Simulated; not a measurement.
Level of theory: DFT PBE, scalar-relativistic, plane waves, PAW. All cells share a 420 eV cutoff and Γ-centred k meshes spaced about 0.3 Å⁻¹ or finer (0.25 for metals, 2π included). No spin polarisation in the final relaxations.

All energies are static (0 K, no zero-point motion). All come from trial cells, and lower structures may exist.

Question: Which of these relaxed structures of BaGe is the lowest in energy?
A.

Space group Pbam (No. 55). a = 5.721 Å, b = 11.323 Å, c = 3.905 Å, α = 90.00°, β = 90.00°, γ = 90.00°
```csv
atom,site,symmetry,x,y,z
Ba,4h,..m,0.8485,0.3556,0.5000
Ge,4g,..m,0.3644,0.4120,0.0000
```

B.

Space group P6_3/mmc (No. 194). a = 4.598 Å, b = 4.598 Å, c = 17.848 Å, α = 90.00°, β = 90.00°, γ = 120.00°
```
atom  site  symmetry       x       y       z
  Ba    4f       3m. 0.3333  0.6667  0.6237
  Ge    2c      -6m2  0.3333  0.6667  0.2500
  Ge    2b      -6m2  0.0000  0.0000  0.2500
```

C.

Space group Cmcm (No. 63). a = 5.080 Å, b = 12.164 Å, c = 4.344 Å, α = 90.00°, β = 90.00°, γ = 90.00°
```json
{"atom": "Ba", "site": "4c", "symmetry": "m2m", "x": "0.0000", "y": "0.1365", "z": "0.2500"}
{"atom": "Ge", "site": "4c", "symmetry": "m2m", "x": "0.0000", "y": "0.4355", "z": "0.2500"}
```

Answer: C. It has the CrB type, space group Cmcm (No. 63); the next, A, with space group Pbam (No. 55), lies 121 meV/atom higher. Counting Ge atoms around Ba (those within 1.25 times the shortest such distance or 1.15 times the sum of covalent radii, 1.27 where that leaves under three), the lowest has Ba 7 and the next has Ba 8. The next holds Ge–Ge pairs (shortest 2.53 Å); in the lowest the shortest Ge–Ge distance is 2.68 Å, near bonding range too.

With atoms moved at random, Cmcm came back. Without a clear test, and held by symmetry: Pbam and P6_3/mmc. The Cmcm cell has the structure into which a cell as deposited in COD relaxes. Some candidate types were left out of the draw beforehand, so a known form may be missing.

Run times: 8 of the runs behind this (inputs of 4 to 8 atoms; 1 unconverged or failed) lasted 6.4 s to 3.1 min of wall time each (median 39 s), on one thread of AMD EPYC 9R45 (Zen 5). Launch command: `dft run input.yaml --threads 1 --pin off --max-ram 2560MiB --backend cpu --events-out ev --progress --plain --runs-dir out`. The hosts were shared, so the times are rough. The program was a development build.
